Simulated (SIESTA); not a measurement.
Crystal: ScF3.

```
Sc F
1.0
     4.01245    0.00000    0.00000
     0.00000    4.01245    0.00000
     0.00000    0.00000    4.01245
Sc F
1 3
Direct
  0.00000 0.00000 0.00000
  0.00000 0.00000 0.50000
  0.00000 0.50000 0.00000
  0.50000 0.00000 0.00000
```

* Program: SIESTA 5.4.2
* Task: relaxation of cell and atoms
* Functional: PBE
* Potentials or basis: PseudoDojo 0.4 standard (PBE files)
* Basis: TZP (energy shift 0.02 Ry)
* Grid cutoff: 800 Ry
* Energy shift: 0.02 Ry
* k mesh: 7 × 7 × 7
* Occupations: fermi-dirac, width 0.05 eV
* Spin: no spin polarisation

At the start: pressure -6.1 GPa; volume 16.15 Å³/atom.

**Question.** How do energy, volume and symmetry change on relaxing?

**Answer.** Over 6 steps the energy falls by 17.7 meV/atom and the volume is 15.29 Å³/atom (-5.3 %); space group Pm-3m (No. 221, to 0.05 Å).

The path:
```csv
step,energy change (eV),largest force (eV/Å),pressure (GPa),volume (Å³)
1,0.0000,0.0000,-6.08,64.60
2,-0.0141,0.0000,-5.51,64.21
3,-0.0695,0.0000,0.88,60.74
4,-0.0703,0.0000,-0.39,61.34
5,-0.0705,0.0000,0.16,61.08
6,-0.0706,0.0000,-0.04,61.18
```

Final structure:
```xyz
4
Lattice="3.9403 0.0000 0.0000 0.0000 3.9403 0.0000 0.0000 0.0000 3.9403" Properties=species:S:1:pos:R:3 pbc="T T T"
Sc    0.0000    0.0000    0.0000
F     0.0000    0.0000    1.9702
F     0.0000    1.9702    0.0000
F     1.9702    0.0000    0.0000
```

Caveat: semicore shells carry a single zeta, which can move pressures by several GPa and volumes by a few percent; the basis of atomic orbitals isn't converged, which shifts pressures, moduli and gaps.

Timing: the PBE cell relaxation behind this (4 atoms in its input) needed 3 min of wall time on one thread of AMD EPYC 7R43 (Zen 3). The command was `siesta < ScF3.fdf > ScF3.out 2>&1`. The host was shared with other jobs, which can slow a run.
